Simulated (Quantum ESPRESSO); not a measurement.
# ZrS2 in Quantum ESPRESSO: further runs, part 2 of 2

Quantum ESPRESSO 7.5. The steps go on from the part before.

## (3) Work function, PBE

pw.in

```
&CONTROL
  calculation = 'scf'
  prefix = 'pwscf'
  outdir = './tmp'
  pseudo_dir = './pseudo'
  tprnfor = .true.
  disk_io = 'low'
/
&SYSTEM
  ibrav = 0
  celldm(1) = 8
  nat = 6
  ntyp = 2
  ecutwfc = 55
  ecutrho = 440
  nbnd = 33
  occupations = 'smearing'
  smearing = 'fd'
  degauss = 0.00367493
/
&ELECTRONS
  conv_thr = 6d-09
  electron_maxstep = 150
  mixing_beta = 0.3
  mixing_mode = 'local-TF'
/
ATOMIC_SPECIES
S     32.0600 s_pbe_v1.4.uspp.F.UPF
Zr    91.2240 Zr_pbe_v1.uspp.F.UPF
CELL_PARAMETERS alat
  0.8574630024087  -0.0000000000000   0.0000000000000
 -0.4287315012192   0.7425847428998   0.0000000000000
  0.0000000000000   0.0000000000000   5.6138188470564
ATOMIC_POSITIONS crystal
S      0.6666666667    0.3333333334    0.3155816549
Zr     0.0000000000    0.0000000000    0.3769231546
S      0.3333333333    0.6666666666    0.4382646543
S      0.6666666667    0.3333333334    0.5617353457
Zr     0.0000000000    0.0000000000    0.6230768454
S      0.3333333333    0.6666666666    0.6844183451
K_POINTS automatic
8 8 1 0 0 0
```

pp_density.in

```
&INPUTPP
  prefix = 'pwscf'
  outdir = './tmp'
  filplot = 'density.dat'
  plot_num = 0
/
&PLOT
  nfile = 1
  filepp(1) = 'density.dat'
  iflag = 3
  output_format = 6
  fileout = 'density.cube'
/
```

pp_potential.in

```
&INPUTPP
  prefix = 'pwscf'
  outdir = './tmp'
  filplot = 'potential.dat'
  plot_num = 11
/
&PLOT
  nfile = 1
  filepp(1) = 'potential.dat'
  iflag = 3
  output_format = 6
  fileout = 'potential.cube'
/
```

Potentials or basis: SSSP 1.3 efficiency PBE.

Command:

```
> OMP_NUM_THREADS=1 mpirun -n 2 pw.x -nk 2 -in pw.in > pw.out
> OMP_NUM_THREADS=1 mpirun -n 1 pp.x -in pp_density.in > pp_density.out
> OMP_NUM_THREADS=1 mpirun -n 1 pp.x -in pp_potential.in > pp_potential.out
```

pw.out:

```text
This program is part of the open-source Quantum ESPRESSO suite
     for quantum simulation of materials; please cite
[... 13 lines left out ...]
     --------------------
     sticks:   dense  smooth     PW     G-vecs:    dense   smooth      PW
     Sum        1417     721    211               285071   100845   15757

     Using Slab Decomposition

     bravais-lattice index     =            0
     lattice parameter (alat)  =       8.0000  a.u.
     unit-cell volume          =    1830.1630 (a.u.)^3
     number of atoms/cell      =            6
     number of atomic types    =            2
     number of electrons       =        48.00
     number of Kohn-Sham states=           33
     kinetic-energy cutoff     =      55.0000  Ry
     charge density cutoff     =     440.0000  Ry
     scf convergence threshold =      6.0E-09
     mixing beta               =       0.3000
     number of iterations used =            8  local-TF  mixing
     Exchange-correlation= SLA  PW   PBE  PBE
                           (   1   4   3   4   0   0   0)

     celldm(1)=   8.000000  celldm(2)=   0.000000  celldm(3)=   0.000000
     celldm(4)=   0.000000  celldm(5)=   0.000000  celldm(6)=   0.000000

     crystal axes: (cart. coord. in units of alat)
               a(1) = (   0.857463  -0.000000   0.000000 )
               a(2) = (  -0.428732   0.742585   0.000000 )
               a(3) = (   0.000000   0.000000   5.613819 )

     reciprocal axes: (cart. coord. in units 2 pi/alat)
               b(1) = (  1.166231  0.673324 -0.000000 )
               b(2) = (  0.000000  1.346648 -0.000000 )
               b(3) = ( -0.000000 -0.000000  0.178132 )

     PseudoPot. # 1 for S  read from file:
     s_pbe_v1.4.uspp.F.UPF
     Pseudo is Ultrasoft + core correction, Zval =  6.0
     Generated by new atomic code, or converted to UPF format
     Using radial grid of  907 points,  6 beta functions with:
                l(1) =   0
                l(2) =   0
                l(3) =   1
                l(4) =   1
                l(5) =   2
                l(6) =   2
     Q(r) pseudized with  8 coefficients,  rinner =    1.300   1.300   1.300
                                                       1.300   1.300

[... 35 lines left out ...]
        k(    4) = (   0.0000000   0.5049929   0.0000000), wk =   0.1875000
        k(    5) = (   0.0000000  -0.6733238   0.0000000), wk =   0.0937500
        k(    6) = (   0.1457789   0.2524964   0.0000000), wk =   0.1875000
        k(    7) = (   0.1457789   0.4208274   0.0000000), wk =   0.3750000
        k(    8) = (   0.1457789   0.5891583   0.0000000), wk =   0.3750000
        k(    9) = (   0.2915578   0.5049929   0.0000000), wk =   0.1875000
        k(   10) = (   0.2915578   0.6733238   0.0000000), wk =   0.1875000

     Dense  grid:   285071 G-vectors     FFT dimensions: (  45,  45, 300)

     Smooth grid:   100845 G-vectors     FFT dimensions: (  36,  36, 216)

     Initial potential from superposition of free atoms

     starting charge      47.9956, renormalised to      48.0000

     negative rho (up, down):  1.207E-01 0.000E+00
     Starting wfcs are   42 randomized atomic wfcs

     Self-consistent Calculation

     iteration #  1     ecut=    55.00 Ry     beta= 0.30
     Davidson diagonalization with overlap
     ethr =  1.00E-02,  avg # of iterations =  2.8

     Threshold (ethr) on eigenvalues was too large:
     Diagonalizing with lowered threshold

     Davidson diagonalization with overlap
     ethr =  7.84E-04,  avg # of iterations =  1.7

     negative rho (up, down):  1.208E-01 0.000E+00
[... 157 lines left out ...]
     iteration # 19     ecut=    55.00 Ry     beta= 0.30
     Davidson diagonalization with overlap
     ethr =  5.22E-11,  avg # of iterations =  1.9

     negative rho (up, down):  1.265E-01 0.000E+00

     End of self-consistent calculation

          k = 0.0000 0.0000 0.0000 ( 12569 PWs)   bands (ev):

   -48.4919 -48.4919 -26.5708 -26.5705 -26.4046 -26.4046 -26.4046 -26.4046
   -12.2665 -12.1097 -11.1111 -10.8956  -3.8332  -3.2420  -2.3214  -2.3214
    -2.2988  -2.2988  -0.9835  -0.0475   0.2843   0.2843   0.3617   0.3617
     2.0124   2.0124   2.0320   2.0320   2.8362   3.0709   5.4748   5.4748
     5.6872
[... 19 lines left out ...]
   -48.4731 -48.4731 -26.6545 -26.6544 -26.5139 -26.5137 -26.4588 -26.4588
   -11.3942 -11.2984 -10.9750 -10.8818  -3.7051  -3.5646  -2.9473  -2.5834
    -2.1216  -2.1142  -2.0321  -1.7690  -0.9534  -0.7045  -0.5710  -0.4583
     1.4804   1.5770   3.6439   3.6781   3.9107   4.0310   5.6958   5.8730
     5.9543

          k = 0.0000-0.6733 0.0000 ( 12610 PWs)   bands (ev):

   -48.4699 -48.4699 -26.6958 -26.6957 -26.5042 -26.5040 -26.4680 -26.4680
   -11.3527 -11.2972 -10.7878 -10.7265  -4.0645  -4.0036  -2.7087  -2.3821
    -2.1655  -2.0766  -2.0189  -1.9191  -1.1508  -0.6788  -0.5975  -0.5306
     1.3630   1.4695   3.8270   3.8324   4.1683   4.1735   5.8475   6.1293
     6.3008
[... 35 lines left out ...]
   -48.4676 -48.4676 -26.6409 -26.6409 -26.5609 -26.5608 -26.4981 -26.4979
   -11.0941 -11.0615 -10.9009 -10.8828  -3.3780  -3.3701  -3.0112  -2.9331
    -2.4354  -2.3333  -1.7157  -1.6758  -1.6546  -1.5476  -1.1011  -1.0707
     2.5626   2.6308   3.4945   3.5957   3.6367   3.7067   5.3836   5.5440
     6.0162

     the Fermi energy is     0.8506 ev

!    total energy              =    -295.38268294 Ry
     estimated scf accuracy    <          2.3E-09 Ry
     smearing contrib. (-TS)   =      -0.00000038 Ry
     internal energy E=F+TS    =    -295.38268256 Ry

     The total energy is F=E-TS. E is the sum of the following terms:
     one-electron contribution =   -1649.48943662 Ry
     hartree contribution      =     829.58166199 Ry
     xc contribution           =     -69.42338609 Ry
     ewald contribution        =     593.94847816 Ry

     convergence has been achieved in  19 iterations

     negative rho (up, down):  1.265E-01 0.000E+00

     Forces acting on atoms (cartesian axes, Ry/au):

     atom    1 type  1   force =     0.00000000    0.00000000   -0.00694352
     atom    2 type  2   force =     0.00000000    0.00000000   -0.00161652
     atom    3 type  1   force =     0.00000000   -0.00000000    0.00306892
     atom    4 type  1   force =     0.00000000    0.00000000   -0.00306892
     atom    5 type  2   force =     0.00000000    0.00000000    0.00161652
     atom    6 type  1   force =     0.00000000    0.00000000    0.00694352

     Total force =     0.010977     Total SCF correction =     0.000156

=------------------------------------------------------------------------------=
   JOB DONE.
=------------------------------------------------------------------------------=
```

pp_potential.out:

```text
This program is part of the open-source Quantum ESPRESSO suite
     for quantum simulation of materials; please cite
         "P. Giannozzi et al., J. Phys.:Condens. Matter 21 395502 (2009);
         "P. Giannozzi et al., J. Phys.:Condens. Matter 29 465901 (2017);
         "P. Giannozzi et al., J. Chem. Phys. 152 154105 (2020);
     in publications or presentations arising from this work. More details at

     IMPORTANT: XC functional enforced from input :
     Exchange-correlation= PBE
                           (   1   4   3   4   0   0   0)
     Any further DFT definition will be discarded
     Please, verify this is what you really want

     G-vector sticks info
     --------------------
     sticks:   dense  smooth     PW     G-vecs:    dense   smooth      PW
     Sum        1417     721    211               285071   100845   15757

     Using Slab Decomposition

     negative rho (up, down):  1.265E-01 0.000E+00

     Calling punch_plot, plot_num =  11
     Writing data to file  potential.dat
     Reading data from file  potential.dat

     Writing data to be plotted to file potential.cube
     Plot Type: 3D                     Output format: Gaussian cube

=------------------------------------------------------------------------------=
   JOB DONE.
=------------------------------------------------------------------------------=
```

Run time: 2.2 min. Hardware: 2 MPI ranks of Intel Xeon 6975P-C (Granite Rapids), shared host; peak memory 1.3 GiB.

Results:

| Item | Value |
| --- | --- |
| Free energy | -4018.8861 eV |
| Largest force | 0.179 eV/Å |
| Band gap on the k mesh | 1.00 eV, indirect (least direct gap 1.65 eV) |
| Ionisation potential of the upper face | 6.36 eV |
| Electron affinity of the upper face | 5.36 eV |

Forces in eV/Å, atoms in the order of the input:
```
S    0.000  0.000 -0.179
Zr   0.000  0.000 -0.042
S    0.000  0.000  0.079
S    0.000  0.000 -0.079
Zr   0.000  0.000  0.042
S    0.000  0.000  0.179
```

Caveat: ionisation potential and electron affinity come from Kohn-Sham levels, which understate the gap.
